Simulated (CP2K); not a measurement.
Runs of CP2K 2026.2 on ZrTiN2. The structure is tetragonal, space group P4/mmm (No. 123). Conventional cell: a = 3.159 Å, b = 3.159 Å, c = 4.460 Å, α = 90.00°, β = 90.00°, γ = 90.00°. Zr (site symmetry 4/mmm) has 6 N at 2.23 Å as nearest neighbours. Around Ti (site symmetry 4/mmm) lie 6 N at 2.23 Å. N (site symmetry 4/mmm) has 2 Ti at 2.23 Å and 4 Zr at 2.23 Å as nearest neighbours. Around N (site symmetry 4/mmm) lie 2 Zr at 2.23 Å and 4 Ti at 2.23 Å. The cell comes from a database or a generator and needn't be the stable form of this composition.

```csv
level,potentials or basis,cell,k mesh,smearing,NGRIDS,gap on the mesh (eV),pressure (GPa)
LDA,"GTH_POTENTIALS Zr GTH-PADE-q12, Ti GTH-PADE-q12, N GTH-PADE-q5; TZVP-MOLOPT-PBE-GTH basis",as given,8 × 8 × 6,gaussian 0.1 eV,5,none,-15.5
PBE,"POTENTIAL_UZH Zr GTH-PBE-q12, Ti GTH-PBE-q12, N GTH-PBE-q5; TZVP-MOLOPT-PBE-GTH basis",strain = -0.04,6 × 6 × 5,fermi-dirac 0.05 eV,5,none,24.9
PBE,"POTENTIAL_UZH Zr GTH-PBE-q12, Ti GTH-PBE-q12, N GTH-PBE-q5; TZVP-MOLOPT-PBE-GTH basis",as given,8 × 8 × 6,gaussian 0.1 eV,4,none,-0.7
PBE,"POTENTIAL_UZH Zr GTH-PBE-q12, Ti GTH-PBE-q12, N GTH-PBE-q5; TZVP-MOLOPT-PBE-GTH basis",strain = -0.02,6 × 6 × 5,fermi-dirac 0.05 eV,5,none,(a)
```

Alike in all rows: task single point; no spin polarisation.

Task: Estimate the missing entries.

Result: (a) 10.6.

Caveats: the basis of atomic orbitals isn't converged, which shifts pressures, moduli and gaps; so large a pressure means that the cell lies far from this level's equilibrium, or that cutoff or potentials fall short (some runs).

A k mesh can miss the band edges, and the runs leave out spin-orbit coupling on Zr.

A gap of «none» marks a metal or a gap under the smearing width.

Wall time of the runs with 4 atoms in the input: LDA single point, 98 s; PBE single point (3 runs), 1.7 to 1.9 min each. They ran on one thread of Arm Neoverse V2. Launch command: `OMP_NUM_THREADS=1 cp2k.psmp -i zrtin2_scf.inp -o zrtin2_scf.out`. Each time covers all that its run computed. The hosts were shared with other jobs.
